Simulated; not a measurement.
## SnO: stiffness from a series of strains

```xyz
4
Lattice="3.8020 0.0000 0.0000 0.0000 3.8020 0.0000 0.0000 0.0000 4.8360" Properties=species:S:1:pos:R:3 pbc="T T T"
Sn    0.0000    1.9010    1.1534
Sn    1.9010    0.0000    3.6826
O     0.0000    0.0000    0.0000
O     1.9010    1.9010    0.0000
```

Atoms are numbered in the order listed.

The cell comes from COD entry 9008956, which wasn't checked; take it as a given geometry.

Spin–orbit coupling is left out, though it moves levels of the heavy atoms by tenths of an eV or more.

Computed with an electronic-structure code, DFT, LDA, all-electron LAPW, scalar-relativistic.

Settings: a Γ-centred 6×6×5 k mesh, Fermi–Dirac smearing of 0.02 eV, basis error target 0.5 meV/atom, no spin polarisation.

The strain is applied along the Cartesian axes of the cell as listed (γ is the engineering shear, twice εxy = εyz = εzx). Fractional coordinates are held (clamped ions).

σ is the change of stress from the unstrained cell, whose pressure is -2.85 GPa (positive in compression); in σ tension is positive, so slopes are stress–strain coefficients at that pressure.

Only quantities that a quadratic follows smoothly over the whole series are listed; rougher ones are left out.

| γ | σxy (GPa) | σyz (GPa) |
| --- | --- | --- |
| -0.0200 | -1.70 | -1.04 |
| -0.0100 | -0.85 | -0.51 |
| 0.0000 | 0.00 | 0.00 |
| 0.0200 | 1.65 | 0.99 |

(1) Fit the series and read off the stiffness at zero strain.

(2) One run, at γ = 0.0100, is withheld. Predict its row.

Answers

(1) Least-squares fits y = p0 + p1 x + p2 x² to the rows give σxy (GPa): p1 = 83.8, p2 = -57; σyz (GPa): p1 = 50.7, p2 = -66.

(2) The fits give 0.83, 0.50; the run gave 0.83, 0.50.

Run times: 5 timed runs behind this (inputs of 4 atoms) took 80 s to 2.1 min of wall time each (median 87 s), on one thread of Arm Neoverse V2. Launch command: `dft run input.yaml --threads 1 --pin off --max-ram 4096MiB --backend cpu --events-out ev --progress --plain --runs-dir out`. The hosts were shared, so the times are rough. The program was a development build.
